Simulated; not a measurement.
**LaN: the effect of functional**

Crystal: LaN.

```
CELL_PARAMETERS angstrom
4.42856 0.00000 0.00000
0.00000 4.42856 0.00000
0.00000 0.00000 3.73090
ATOMIC_POSITIONS crystal
La 0.00000 0.50000 0.73851
La 0.50000 0.00000 0.26149
N 0.00000 0.00000 0.00000
N 0.50000 0.50000 0.00000
```

The cell comes from a database or a generator and needn't be the stable form of this composition.

The cell isn't the ideal one: volume scaled by 0.98.

Alike in all runs:

```yaml
Program: an electronic-structure code
Task: single point
Potentials_or_basis: all-electron LAPW, scalar-relativistic
Basis_error_allowed: 0.002 eV/atom
k_mesh: 6 × 6 × 7
Occupations: fermi-dirac, width 0.05 eV
Spin: no spin polarisation
```

```csv
functional,cutoff,gap on the mesh (eV),pressure (GPa)
LDA,236 eV (chosen from the basis error),1.62,-4.6
PBEsol,235 eV (chosen from the basis error),1.62,-2.0
r2SCAN,236 eV (chosen from the basis error),?,?
```

What does the run with functional r2SCAN give?

gap on the mesh 2.01 eV; pressure 1.5 GPa.

Caveats: spin-orbit coupling is left out, which moves the levels of the heavy elements; an odd mesh through Γ misses points on the zone boundary, where band edges often lie.

Time and hardware: 3 timed runs behind this (inputs of 4 atoms) needed 8.5 to 23 s of wall time each, on 4 threads of AMD EPYC 7R43 (Zen 3) or Intel Xeon at 2.5 GHz (Skylake/Cascade Lake). The hosts were shared with other jobs. The program was a development build.
